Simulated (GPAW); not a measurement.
Runs of GPAW 26.7.0 on TaC. The structure is cubic, space group Fm-3m (No. 225). Conventional cell: a = 4.446 Å, b = 4.446 Å, c = 4.446 Å, α = 90.00°, β = 90.00°, γ = 90.00°. Around Ta (site symmetry m-3m) lie 6 C at 2.22 Å. C (site symmetry m-3m) has 6 Ta at 2.22 Å as nearest neighbours. 

```csv
level,potentials or basis,data set,eigensolver,V0 of scaled cells (Å³/atom),B0 (GPa)
LDA,"the program's PAW data sets (release 1.2.1) made for this functional, other valence, pw",Ta 5,-,(b),367
LDA,"the program's PAW data sets (release 1.2.1) made for this functional, pw",-,-,(c),358
BLYP+D3,"PAW data sets generated in the run's folder for this functional, pw",-,davidson,11.10,325
PBEsol+D3,"PAW data sets generated in the run's folder for this functional, pw",-,-,10.81,(a)
```

Alike in all rows: task equation of state; no spin polarisation; cell as given; k mesh 8 × 8 × 8; cutoff (eV) 800; smearing fermi-dirac 0.05 eV.

Problem. Fill in the values left out.

Solution. (a) 353; (b) 10.99; (c) 10.73.

Runs at the PBE level aren't shown here.

Time and hardware: 4 timed runs behind this (inputs of 2 atoms) took 53 s to 1.7 min of wall time each, on one thread of Arm Neoverse V1 or Intel Xeon 6975P-C (Granite Rapids). The hosts were shared, so the times are rough.
